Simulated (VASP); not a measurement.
# Si3Mo5 (I4/mcm) in VASP: single point with PBE

Aim: the single point of Si3Mo5 with PBE.

Program: VASP 6.6.1. These are calculated values, not measurements. Logs are shortened: lines on timing, memory, paths and dates and some standing lists are left out, and cuts for length are marked.

## Step 1: Starting point

The structure is tetragonal, space group I4/mcm (No. 140). Conventional cell: a = 9.620 Å, b = 9.620 Å, c = 4.900 Å, α = 90.00°, β = 90.00°, γ = 90.00°. Si (site symmetry 422) is surrounded by 2 Si at 2.45 Å and 8 Mo at 2.57 Å. Si (site symmetry m2m) is surrounded by 10 Mo at 2.51 to 2.81 Å. Around Mo (site symmetry -42m) lie 2 Mo at 2.45 Å and 4 Si at 2.62 Å. Mo (site symmetry m) is surrounded by 6 Si at 2.51 to 2.81 Å and 3 Mo at 2.76 to 2.83 Å.

## Step 2: Single point, PBE

INCAR reads:

```
SYSTEM = Si3Mo5
PREC = Accurate ; ENCUT = 520
EDIFF = 1E-6 ; ISMEAR = 0
SIGMA = 0.1 ; LREAL = Auto
LASPH = .True. ; NELM = 100
ALGO = Fast ; ISIF = 2
LWAVE = .False. ; LCHARG = .False.
GGA = PE ; NBANDS = 96
```

KPOINTS reads:

```
Automatic mesh
0
Gamma
  4 4 4
  0 0 0
```

POSCAR reads:

```
Si3Mo5
1.0
   -4.8100000000      4.8100000000      2.4500000000
    4.8100000000     -4.8100000000      2.4500000000
    4.8100000000      4.8100000000     -2.4500000000
Si Mo
6 10
Direct
    0.2500000000      0.2500000000      0.0000000000
    0.7500000000      0.7500000000      0.0000000000
    0.6700000000      0.1700000000      0.8400000000
    0.1700000000      0.3300000000      0.5000000000
    0.3300000000      0.8300000000      0.1600000000
    0.8300000000      0.6700000000      0.5000000000
    0.7500000000      0.2500000000      0.5000000000
    0.2500000000      0.7500000000      0.5000000000
    0.2230000000      0.0740000000      0.2970000000
    0.0740000000      0.7770000000      0.8510000000
    0.7770000000      0.9260000000      0.7030000000
    0.9260000000      0.2230000000      0.1490000000
    0.2770000000      0.5740000000      0.8510000000
    0.4260000000      0.2770000000      0.7030000000
    0.7230000000      0.4260000000      0.1490000000
    0.5740000000      0.7230000000      0.2970000000
```

Potentials or basis: VASP PAW PBE potentials, release 64 (Si, Mo_sv).

Started as:

```sh
cat potpaw_PBE.64/Si/POTCAR potpaw_PBE.64/Mo_sv/POTCAR > POTCAR
mpirun -np 1 vasp_std > vasp.out
```

OUTCAR:

```text
SYSTEM = Si3Mo5
   PREC = Accurate
   ENCUT = 520
   EDIFF = 1E-6
   ISMEAR = 0
   LREAL = Auto
   LASPH = .True.
   NELM = 100
   ISIF = 2
   GGA = PE

 ion  position               nearest neighbor table
   1  0.250  0.250  0.000-   2 2.45   2 2.45  12 2.57  13 2.57  14 2.57   9 2.57  10 2.57  15 2.57
                            16 2.57  11 2.57
   2  0.750  0.750  0.000-   1 2.45   1 2.45  11 2.57  15 2.57  16 2.57  10 2.57  14 2.57   9 2.57
                            12 2.57  13 2.57
   3  0.670  0.170  0.840-  12 2.51  15 2.51  14 2.56  11 2.56   7 2.62   8 2.62  13 2.81  10 2.81
                            13 2.81  10 2.81
   4  0.170  0.330  0.500-   9 2.51  14 2.51  13 2.56  12 2.56   7 2.62   8 2.62  11 2.81  11 2.81
                            16 2.81  16 2.81
   5  0.330  0.830  0.160-  10 2.51  13 2.51   9 2.56  16 2.56   7 2.62   8 2.62  12 2.81  15 2.81
                            12 2.81  15 2.81
   6  0.830  0.670  0.500-  11 2.51  16 2.51  15 2.56  10 2.56   7 2.62   8 2.62  14 2.81  14 2.81
                             9 2.81   9 2.81
   7  0.750  0.250  0.500-   8 2.45   8 2.45   5 2.62   6 2.62   3 2.62   4 2.62  14 3.02  11 3.02
                            12 3.02  13 3.02  15 3.02  16 3.02   9 3.02  10 3.02
   8  0.250  0.750  0.500-   7 2.45   7 2.45   5 2.62   6 2.62   3 2.62   4 2.62  16 3.02   9 3.02
                            10 3.02  13 3.02  11 3.02  12 3.02  15 3.02  14 3.02
   9  0.223  0.074  0.297-   4 2.51   5 2.56   1 2.57   2 2.57  14 2.76   6 2.81   6 2.81  15 2.83
                            15 2.83   8 3.02   7 3.02  16 3.18  16 3.18  12 3.20  10 3.20
  10  0.074  0.777  0.851-   5 2.51   6 2.56   2 2.57   1 2.57  13 2.76   3 2.81   3 2.81  14 2.83
                            14 2.83   7 3.02   8 3.02  15 3.18  15 3.18  11 3.20   9 3.20
  11  0.777  0.926  0.703-   6 2.51   3 2.56   2 2.57   1 2.57  16 2.76   4 2.81   4 2.81  13 2.83
                            13 2.83   7 3.02   8 3.02  14 3.18  14 3.18  10 3.20  12 3.20
  12  0.926  0.223  0.149-   3 2.51   4 2.56   1 2.57   2 2.57  15 2.76   5 2.81   5 2.81  16 2.83
                            16 2.83   7 3.02   8 3.02  13 3.18  13 3.18   9 3.20  11 3.20
  13  0.277  0.574  0.851-   5 2.51   4 2.56   1 2.57   2 2.57  10 2.76   3 2.81   3 2.81  11 2.83
                            11 2.83   7 3.02   8 3.02  12 3.18  12 3.18  14 3.20  16 3.20
  14  0.426  0.277  0.703-   4 2.51   3 2.56   1 2.57   2 2.57   9 2.76   6 2.81   6 2.81  10 2.83
                            10 2.83   7 3.02   8 3.02  11 3.18  11 3.18  13 3.20  15 3.20
  15  0.723  0.426  0.149-   3 2.51   6 2.56   2 2.57   1 2.57  12 2.76   5 2.81   5 2.81   9 2.83
                             9 2.83   7 3.02   8 3.02  10 3.18  10 3.18  16 3.20  14 3.20
  16  0.574  0.723  0.297-   6 2.51   5 2.56   2 2.57   1 2.57  11 2.76   4 2.81   4 2.81  12 2.83
                            12 2.83   8 3.02   7 3.02   9 3.18   9 3.18  15 3.20  13 3.20

  LATTYP: Found a body centered tetragonal cell.
 ALAT       =     9.6200000000
 C/A-ratio  =     0.5093555094

  Lattice vectors:

 A1 = (  -4.8100000000,   4.8100000000,   2.4500000000)
 A2 = (   4.8100000000,  -4.8100000000,   2.4500000000)
 A3 = (   4.8100000000,   4.8100000000,  -2.4500000000)

Analysis of symmetry for initial positions (statically):
=====================================================================
 Subroutine PRICEL returns:
 Original cell was already a primitive cell.

 Routine SETGRP: Setting up the symmetry group for a
 body centered tetragonal supercell.

 Subroutine GETGRP returns: Found 16 space group operations
 (whereof  8 operations were pure point group operations)
 out of a pool of 16 trial point group operations.

The static configuration has the point symmetry C_4h.
 The point group associated with its full space group is D_4h.

Analysis of symmetry for dynamics (positions and initial velocities):
=====================================================================
 Subroutine PRICEL returns:
 Original cell was already a primitive cell.

 Routine SETGRP: Setting up the symmetry group for a
 body centered tetragonal supercell.

 Subroutine GETGRP returns: Found 16 space group operations
 (whereof  8 operations were pure point group operations)
 out of a pool of 16 trial point group operations.

The dynamic configuration has the point symmetry C_4h.
 The point group associated with its full space group is D_4h.

 Subroutine INISYM returns: Found 16 space group operations
 (whereof  8 operations are pure point group operations),
 and found     1 'primitive' translations

----------------------------------------------------------------------------------------

                                     Primitive cell

  volume of cell :     226.7338

  direct lattice vectors                    reciprocal lattice vectors
    -4.810000000  4.810000000  2.450000000     0.000000000  0.103950104  0.204081633
     4.810000000 -4.810000000  2.450000000     0.103950104  0.000000000  0.204081633
     4.810000000  4.810000000 -2.450000000     0.103950104  0.103950104  0.000000000

  length of vectors
     7.230124480  7.230124480  7.230124480     0.229030428  0.229030428  0.147007647

  position of ions in fractional coordinates (direct lattice)
     0.250000000  0.250000000  0.000000000
     0.750000000  0.750000000  0.000000000
     0.670000000  0.170000000  0.840000000
     0.170000000  0.330000000  0.500000000
     0.330000000  0.830000000  0.160000000
     0.830000000  0.670000000  0.500000000
[... 8 lines left out ...]
     0.723000000  0.426000000  0.149000000
     0.574000000  0.723000000  0.297000000

  ion indices of the primitive-cell ions
   primitive index   ion index
                 1           1
                 2           2
                 3           3
                 4           4
                 5           5
                 6           6
[... 8 lines left out ...]
                15          15
                16          16

----------------------------------------------------------------------------------------

 KPOINTS: Automatic mesh

Automatic generation of k-mesh.
 Grid dimensions read from file:
 generate k-points for:    4    4    4

 Generating k-lattice:

  Cartesian coordinates                     Fractional coordinates (reciprocal lattice)
     0.000000000  0.025987526  0.051020408     0.250000000  0.000000000  0.000000000
     0.025987526  0.000000000  0.051020408     0.000000000  0.250000000  0.000000000
     0.025987526  0.025987526  0.000000000     0.000000000  0.000000000  0.250000000

  Length of vectors
     0.057257607  0.057257607  0.036751912

  Shift w.r.t. Gamma in fractional coordinates (k-lattice)
     0.000000000  0.000000000  0.000000000

 Subroutine IBZKPT returns following result:
 ===========================================

 Found     13 irreducible k-points:

 Following reciprocal coordinates:
            Coordinates               Weight
  0.000000  0.000000  0.000000      1.000000
  0.250000  0.000000  0.000000      8.000000
  0.500000  0.000000  0.000000      4.000000
  0.250000  0.250000  0.000000      8.000000
  0.500000  0.250000  0.000000     16.000000
 -0.250000  0.250000  0.000000      4.000000
  0.500000  0.500000  0.000000      2.000000
  0.250000  0.250000  0.250000      2.000000
 -0.250000  0.250000  0.250000      4.000000
  0.500000  0.500000  0.250000      4.000000
 -0.250000  0.500000  0.250000      8.000000
 -0.250000 -0.250000  0.250000      2.000000
  0.500000  0.500000  0.500000      1.000000
   k-points           NKPTS =     13   k-points in BZ     NKDIM =     13   number of bands    NBANDS=     96
   number of dos      NEDOS =    301   number of ions     NIONS =     16
   total plane-waves  NPLWV = 157464
   dimension x,y,z NGX =    54 NGY =   54 NGZ =   54
   dimension x,y,z NGXF=   108 NGYF=  108 NGZF=  108
   ions per type =               6  10
   NGX,Y,Z   is equivalent  to a cutoff of  12.42, 12.42, 12.42 a.u.
   NGXF,Y,Z  is equivalent  to a cutoff of  24.83, 24.83, 24.83 a.u.
 SYSTEM =  Si3Mo5
   PREC   = accura    normal or accurate (medium, high low for compatibility)
   ISTART =      0    job   : 0-new  1-cont  2-samecut
   ICHARG =      2    charge: 1-file 2-atom 10-const
   ISPIN  =      1    spin polarized calculation?
   LNONCOLLINEAR =      F non collinear calculations
   LSORBIT =      F    spin-orbit coupling
   LASPH  =      T    aspherical Exc in radial PAW
   ENCUT  =  520.0 eV  38.22 Ry    6.18 a.u.  13.44 13.44 13.44*2*pi/ulx,y,z
   NELM   =    100;   NELMIN=  2; NELMDL= -5     # of ELM steps
   EDIFF  = 0.1E-05   stopping-criterion for ELM
   LREAL  =      T    real-space projection
   EDIFFG = 0.1E-04   stopping-criterion for IOM
   NSW    =      0    number of steps for IOM
   IBRION =     -1    ionic relax: 0-MD 1-quasi-New 2-CG
   NFREE  =      0    steps in history (QN), initial steepest desc. (CG)
   ISIF   =      2    stress and relaxation
   ISYM   =      2    0-nonsym 1-usesym 2-fastsym
   POTIM  = 0.5000    time-step for ionic-motion
   TEBEG  =    0.0;   TEEND  =   0.0 temperature during run
   PSTRESS=    0.0 pullay stress
   NELECT =     164.0000    total number of electrons
   NUPDOWN=      -1.0000    fix difference up-down
   EMIN   =  10.00;   EMAX   =-10.00  energy-range for DOS
   EFERMI =   0.00;   METHOD = LEGACY
   ISMEAR =     0;   SIGMA  =   0.10  broadening in eV -4-tet -1-fermi 0-gaus
   EFERMI_NEDOS =   21; number of points for ismear=-14 and -15
   IALGO  =     68    algorithm
   IMIX   =      4    mixing-type and parameters
     AMIX     =   0.40;   BMIX     =  1.00
     AMIX_MAG =   1.60;   BMIX_MAG =  1.00
  volume/ion in A,a.u.               =      14.17        95.63
  Fermi-wavevector in a.u.,A,eV,Ry     =   1.469549  2.777045 29.382787  2.159574
  Thomas-Fermi vector in A             =   2.584913
   LORBIT       =      0    0 simple, 1 ext, 2 COOP (PROOUT), +10 PAW based schemes
   GGA     = PE    functional components
   LHFCALC =     F    Hartree Fock is set to
   AEXX    =    0.0000 exact exchange contribution
   IVDW    =     0    specifies the selected vdW correction
   LEPSILON=     F    determine dielectric tensor
   LRPA    =     F    only Hartree local field effects (RPA)
 non-spin polarized calculation
 RMM-DIIS sequential band-by-band and
 Gauss-broadening in eV      SIGMA  =   0.10
  energy-cutoff  :      520.00
  volume of cell :      226.73
 maximum number of plane-waves:      6121
 NGX is ok and might be reduce to    54
   NGX = 27   NGY = 27   NGZ = 27

 number of electron     164.0000025 magnetization

 Free energy of the ion-electron system (eV)
  ---------------------------------------------------
  ext. energy  EPLUGINS =         0.00000000
  ---------------------------------------------------
  free energy    TOTEN  =      -148.16525943 eV

  energy without entropy =     -148.11235157  energy(sigma->0) =     -148.13880550

 E-fermi :  12.6833     XC(G=0): -12.9481

 val. band max:       12.6453096485   @ k =  -0.2500  -0.2500   0.2500
 cond. band min:      12.7329100266   @ k =  -0.2500   0.5000   0.2500
 fundamental gap:      0.0876003781
 Fermi energy:        12.6833210680

 k-point     1 :       0.0000    0.0000    0.0000
  band No.  band energies     occupation
      1     -48.5141      2.00000
      2     -48.4085      2.00000
      3     -48.3814      2.00000
      4     -48.3814      2.00000
      5     -48.3358      2.00000
      6     -48.3288      2.00000
[... 86 lines left out ...]
     93      14.6767      0.00000
     94      14.7267      0.00000

 k-point     2 :       0.2500    0.0000    0.0000
  band No.  band energies     occupation
      1     -48.4665      2.00000
      2     -48.3903      2.00000
      3     -48.3746      2.00000
      4     -48.3713      2.00000
      5     -48.3389      2.00000
      6     -48.3323      2.00000
[... 1153 lines left out ...]
     93      14.8177      0.00000
     94      14.8187      0.00000
 [bands above 94 left out]

------------------------ aborting loop because EDIFF is reached ----------------------------------------

  FORCE on cell =-STRESS in cart. coord.  units (eV):
  Direction    XX          YY          ZZ          XY          YZ          ZX
  --------------------------------------------------------------------------------------
  -------------------------------------------------------------------------------------
  Total        7.0161339      7.0161339      5.5345854      0.0000000      0.0000000      0.0000000
  in kB       49.5783673     49.5783673     39.1092467      0.0000000      0.0000000      0.0000000
  external PRESSURE =      46.0886604 kB  Pullay stress =       0.0000000 kB

 VOLUME and BASIS-vectors are now :
 -----------------------------------------------------------------------------
  energy-cutoff  :      520.00
  volume of cell :      226.73
      direct lattice vectors                 reciprocal lattice vectors
    -4.810000000  4.810000000  2.450000000     0.000000000  0.103950104  0.204081633
     4.810000000 -4.810000000  2.450000000     0.103950104  0.000000000  0.204081633
     4.810000000  4.810000000 -2.450000000     0.103950104  0.103950104  0.000000000

 POSITION                                       TOTAL-FORCE (eV/Angst)
 -----------------------------------------------------------------------------------
      0.00000      0.00000      1.22500        -0.000000      0.000000      0.000000
      0.00000      0.00000      3.67500        -0.000000     -0.000000      0.000000
      1.63540      6.44540      0.00000        -0.201024     -0.201024      0.000000
      3.17460      1.63540      0.00000         0.201024     -0.201024      0.000000
      3.17460     -1.63540      2.45000         0.201024      0.201024     -0.000000
      1.63540      3.17460      2.45000        -0.201024      0.201024      0.000000
[... 8 lines left out ...]
     -0.71188      2.14526      2.45000        -0.320708      0.222302      0.000000
      2.14526      0.71188      2.45000         0.222302      0.320708      0.000000
 -----------------------------------------------------------------------------------
    total drift:                                0.000000     -0.000000     -0.000000

  FREE ENERGIE OF THE ION-ELECTRON SYSTEM (eV)
  ---------------------------------------------------
  free  energy   TOTEN  =      -148.1652594268 eV

  energy  without entropy=     -148.1123515715  energy(sigma->0) =     -148.13880550
```

Run time: 6.9 min. Hardware: 1 thread of Intel Xeon 6975P-C (Granite Rapids), shared host; peak memory 0.49 GiB.

Results:

| Item | Value |
| --- | --- |
| Free energy | -148.1653 eV |
| Pressure | 4.6 GPa |
| Largest force | 0.390 eV/Å |
| Band gap on the k mesh | none (metal or under the smearing width) |

Forces on the atoms (eV/Å):
```
Si   0.000  0.000  0.000
Si   0.000  0.000  0.000
Si  -0.201 -0.201  0.000
Si   0.201 -0.201  0.000
Si   0.201  0.201  0.000
Si  -0.201  0.201  0.000
Mo   0.000  0.000  0.000
Mo   0.000  0.000  0.000
Mo   0.321  0.222  0.000
Mo  -0.222  0.321  0.000
Mo  -0.321 -0.222  0.000
Mo   0.222 -0.321  0.000
Mo   0.321 -0.222  0.000
Mo  -0.222 -0.321  0.000
Mo  -0.321  0.222  0.000
Mo   0.222  0.321  0.000
```
